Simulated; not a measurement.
**Sn2Pt under changes of volume**

One of the cells (22.102 Å³/atom); the others are scaled copies at fixed shape and fractional positions:

```
Pt Sn
1.0
     0.00000    3.21250    3.21250
     3.21250    0.00000    3.21250
     3.21250    3.21250    0.00000
Pt Sn
1 2
Direct
  0.00000 0.00000 0.00000
  0.75000 0.75000 0.75000
  0.25000 0.25000 0.25000
```

```yaml
Program: an electronic-structure code
Functional: r2SCAN
Potentials_or_basis: built-in PAW
Cutoff: "500 eV (not typed: the program's choice for these potentials)"
k_mesh: 7 × 7 × 7
Occupations: fermi-dirac, width 0.05 eV
Spin: no spin polarisation
```

```tsv
volume (Å³/atom)	energy over the lowest point (meV/atom)	pressure (GPa)
20.776	67.45	12.0
21.218	?	?
21.660	18.29	5.8
22.102	5.67	3.2
22.544	0.00	0.9
22.986	0.55	-1.2
23.428	6.63	-3.1
```

Task: What does the run at 21.218 Å³/atom give?

Result: Energy over the lowest point 38.62 meV/atom; pressure 8.7 GPa.

Worked out: A Birch-Murnaghan fit of order 3 (a polynomial in V^(-2/3)) to the other rows has its minimum at 22.72 Å³/atom with B0 = V·E''(V) = 111 GPa and B' = 4.5. It gives 38.57 meV/atom at 21.218 Å³/atom, against the run's 38.62, and -dE/dV = 8.9 GPa, against 8.7.

Energies are extrapolated to zero smearing.

Caveats: the PAW data sets come from PBE, with cores solved anew for the run's functional, which leaves a small shift of forces and pressure.

Cost: 7 timed runs behind this (r2SCAN single point; inputs of 3 atoms) took 2.7 to 3.5 s of wall time each (median 3 s), on 2 threads of Arm Neoverse V2. Launch command: `dft run input.yaml --threads 2 --pin off --max-ram 5632MiB --backend cpu --events-out ev --progress --plain --runs-dir out`. The hosts were shared, and the program was a development build.
